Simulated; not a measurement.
Predict the output of the script below (Python API).

Script `eps_gaas.py`:
```python
"""Response of GaAs to an electric field."""

import warnings

import dft as az
import numpy as np

warnings.simplefilter("ignore", az.DeckWarning)

cell = (
    az.Lattice.from_parameters(3.99359, 3.99359, 6.586109, alpha=90.0, beta=90.0, gamma=120.0)
    .atom("Ga", (1 / 3, 2 / 3, 0.99998))
    .atom("Ga", (2 / 3, 1 / 3, 0.49998))
    .atom("As", (1 / 3, 2 / 3, 0.37402))
    .atom("As", (2 / 3, 1 / 3, 0.87402))
)

# an insulator: whole occupations
calc = (
    cell.calculation()
    .functional("pbe")
    .accuracy("medium")
    .kpoints(3, 3, 2, shift=0.5)
    .mixing("msr1", beta=0.7)
    .scf(tolerance=1e-07)
    .occupations("fixed")
    .dielectric()
)
res = calc.run(threads=1)
response = res.dielectric
eps = np.asarray(response.eps_inf)

print("eps_inf")
print(np.round(eps, 3) + 0.0)
for index, (site, z) in enumerate(zip(res.lattice.sites, response.zstar_e)):
    print("Born charge tensor of", site.symbol, index)
    print(np.round(z, 3) + 0.0)
print(f"charge neutrality missed by {response.zstar_sum_residual_pre_e:.4f} e before the sum rule")
```

```console
$ python eps_gaas.py
RunWarning: field response: inside a basis, on 14×14×8 points, no mesh in reach settles it: take ε∞, Z* and everything formed from them with what they may err, as stated (eps_inf_uncertainty, [...]
eps_inf
[[12.923  0.     0.   ]
 [ 0.    12.923  0.   ]
 [ 0.     0.    13.593]]
Born charge tensor of Ga 0
[[1.995 0.    0.   ]
 [0.    1.995 0.   ]
 [0.    0.    2.225]]
Born charge tensor of Ga 1
[[1.995 0.    0.   ]
 [0.    1.995 0.   ]
 [0.    0.    2.225]]
Born charge tensor of As 2
[[-1.995  0.     0.   ]
 [ 0.    -1.995  0.   ]
 [ 0.     0.    -2.225]]
Born charge tensor of As 3
[[-1.995  0.     0.   ]
 [ 0.    -1.995  0.   ]
 [ 0.     0.    -2.225]]
charge neutrality missed by 0.1982 e before the sum rule
```
(Warnings from the package without file and line, shortened.)

The settings weren't tested for convergence. Under fixed occupations the level called the Fermi level is the highest filled one on the SCF mesh; off the mesh a filled band can lie a little above it. Energy and stress may still move on a finer k-point mesh. The mesh has less symmetry than the crystal, which the program warned of. Averages over directions belong to no single polarisation, least of all in layered crystals. The mesh doesn't settle the field response to the digits printed. The structure comes from a database of computed cells and needn't be a stable or known phase. This is the electronic (clamped-ion) response; a semilocal gap that is too small tends to raise it. The typed mesh is that of the SCF; the response is solved on denser meshes that the run picks. The script silences the warnings on its input, which a real study should read. Hardware and time: 4.5 min on 1 thread of Intel(R) Xeon(R) Processor @ 2.30GHz (shared host), peak memory 2.2 GiB.
